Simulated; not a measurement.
**Comparing deformations in Ta3Ru**

All numbers below come from DFT PBEsol, scalar-relativistic, plane waves, PAW. Settings: plane waves to 420 eV, k-mesh 18×18×6 (Γ-centred), Gaussian smearing 0.15 eV. Spin–orbit coupling is left out, which can shift energies with elements as heavy as these. No spin polarisation. Energies are free energies at this smearing, counted from the undisturbed cell; pressure is positive in compression.

The undisturbed cell (relaxed at this level; with this scan's settings it stands at 0.1 GPa; it needn't be the usual structure):

```yaml
crystal:
  lattice:
    - [1.63462, -2.31805, 0.00000]
    - [1.63462, 2.31805, 0.00000]
    - [0.00000, 0.00000, 8.74577]
  atoms:
    - { symbol: Ta, position: [0.50000, 0.50000, 0.76355] }
    - { symbol: Ta, position: [0.00000, 0.00000, 0.50000] }
    - { symbol: Ta, position: [0.50000, 0.50000, 0.23645] }
    - { symbol: Ru, position: [0.00000, 0.00000, 0.00000] }
```

The cell is strained by ε times a Voigt pattern (xx, yy, zz, yz, xz, xy; engineering shear) with fractional coordinates fixed. τ = (1/V0) dE/dε comes from the stress tensor. Of each scan, only the three points used here are listed.

| pattern | ε | τ (GPa) |
| --- | --- | --- |
| (0, 0, 0, 0, 1, 0) | -0.0250 | -2.86 |
| (0, 0, 0, 0, 1, 0) | 0.0000 | 0.00 |
| (0, 0, 0, 0, 1, 0) | 0.0250 | 2.86 |
| (1, 1, 0, 0, 0, 0) | -0.0100 | -10.42 |
| (1, 1, 0, 0, 0, 0) | 0.0000 | -0.16 |
| (1, 1, 0, 0, 0, 0) | 0.0050 | 4.69 |

Q: Which constants do the scans give, and which deformation costs least for the same size of strain tensor?

A: The slope dτ/dε at zero (parabola through three points) is pᵀCp: (0, 0, 0, 0, 1, 0) gives C55 = 114 GPa; (1, 1, 0, 0, 0, 0) gives C11 + C22 + 2 C12 = 988 GPa. The size of the strain tensor, ε:ε, is ε² times 0.5, 2.0. Per unit of it the stiffnesses are 229, 494 GPa, so (0, 0, 0, 0, 1, 0) is the softest of these: at ε:ε = (1 %)² the quadratic term costs 1.18 meV/atom against 2.55 for the stiffest. These are clamped-ion values.

Forces appear on the atoms along this scan, and letting them relax would lower the energy and soften the response. In a metal these slopes depend on the k mesh and the smearing.

Cost: 12 runs of about 7.8 core-minutes in all, on Intel Xeon Platinum 8488C (Sapphire Rapids) (shared hosts).